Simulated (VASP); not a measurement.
# Phonons at the zone centre in VASP: time against plane-wave cutoff (eV)

VASP 6.6.1. In each row only this setting changes. Both runs of a row used the same kind of processor and as many cores (2 or 4) on a shared host; rows can differ in both.

| Material | Functional | Atoms | Plane-wave cutoff (eV), loosest | Time (s) | Plane-wave cutoff (eV), tightest | Time (s) | Ratio |
|---|---|---|---|---|---|---|---|
| PbTe (Fm-3m) | PBEsol | 2 | 190 | 12 | 430 | 31 | 2.6 |
| GaN (F-43m) | PBE | 2 | 320 | 12 | 720 | 31 | 2.5 |
| SrCl₂ (Fm-3m) | PBEsol | 3 | 210 | 13 | 470 | 42 | 3.2 |
| GaAs (F-43m) | PBEsol | 2 | 230 | 16 | 510 | 67 | 4.2 |
| BAs (F-43m) | r2SCAN | 2 | 260 | 38 | 580 | 99 | 2.6 |
| Mg₂Ge (Fm-3m) | r2SCAN | 3 | 250 | 50 | 560 | 215 | 4.3 |
| Ni₃Si (Pm-3m) | PBE | 4 | 220 | 153 | 490 | 378 | 2.5 |

The tightest run takes 2.5 to 4.3 times as long as the loosest, 2.6 times in the median. These times include fixed costs, such as the start and steps that the setting doesn't touch.
